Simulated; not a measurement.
Clean, relaxed (111) surface of ZrN, space group Fm-3m (No. 225) (top face towards +c; atoms held fixed, by place in the list: 1, 2, 3):

```yaml
crystal:
  lattice:
    - [3.24296, 0.00000, 0.00000]
    - [-1.62148, 2.80849, 0.00000]
    - [0.00000, 0.00000, 23.61967]
  atoms:
    - { symbol: N, position: [0.33333, 0.66667, 0.35987] }
    - { symbol: Zr, position: [0.66667, 0.33333, 0.41592] }
    - { symbol: N, position: [0.00000, 0.00000, 0.47197] }
    - { symbol: Zr, position: [0.33333, 0.66667, 0.52985] }
    - { symbol: N, position: [0.66667, 0.33333, 0.58350] }
    - { symbol: Zr, position: [0.00000, 0.00000, 0.63861] }
```

Theory: DFT r2SCAN, scalar-relativistic, plane waves, PAW. Cutoff 500 eV; k points 9×9×1 on the computed 6-atom cell (Γ-centred); Gaussian smearing, width 0.10 eV; no spin polarisation. The cell repeats along c with a dipole correction in the vacuum.

O (atom) is adsorbed on the top face, one adsorbate per 9.1 Å², and relaxed from 2 starting sites (fractions of a and b). The adsorption energy is E(slab + adsorbate) − E(slab) − E(free adsorbate, spin-polarised where open-shell). Heights count from the highest slab atom after relaxation. Δφ is the top face's. Δp counts per cell along +c. Bonded neighbours lie within 1.25 times the sum of covalent radii (1.35 for H) and, on that scale, within 12 % of the closest. With the adsorbate the cell is lengthened along c to keep the vacuum.

| start | ends at | E_ads (eV) | height (Å) | shortest contact | Δφ (eV) | Δp (e·Å) |
| --- | --- | --- | --- | --- | --- | --- |
| top (Zr) at (0.00, 0.00) | (0.00, 0.00), 1 bonded neighbour (Zr) | -5.25 | 1.73 | O–Zr 1.73 Å | +4.64 | -0.239 |
| hollow (Zr-Zr-Zr) at (0.33, 0.67) | (0.33, 0.67), 3 bonded neighbours (Zr) | -8.87 | 0.96 | O–Zr 2.10 Å | +0.01 | -0.005 |

Among the sites tried, the lowest end comes from the hollow (Zr-Zr-Zr) at (0.33, 0.67) start; other sites may lie lower.

Each end is the local minimum or symmetric point that its start leads to. This ideal cut is polar: the work functions of its two faces differ by 4.1 eV. Real polar faces reconstruct or get covered, and then bind electron donors or acceptors far more weakly. The slab is only 6.6 Å thick, so the energies aren't converged with thickness.

Spin polarisation was left out, and a magnetic state may lie lower.

Wall times, where recorded: r2SCAN cell relaxation (2 atoms), 20 s on 2 threads; r2SCAN relaxation (3 runs, 6 to 7 atoms), 35 s to 2 min each on 2 threads; r2SCAN single point, 4.9 min on 8 threads. They ran on various Intel Xeon processors (where recorded). Launch command of the longest: `dft run input.yaml --threads 8 --pin off --max-ram 22528MiB --backend cpu --events-out ev --progress --plain --runs-dir out`. The times give a sense of scale, and aren't a controlled comparison. Some hosts were shared with other jobs. The program was a development build.
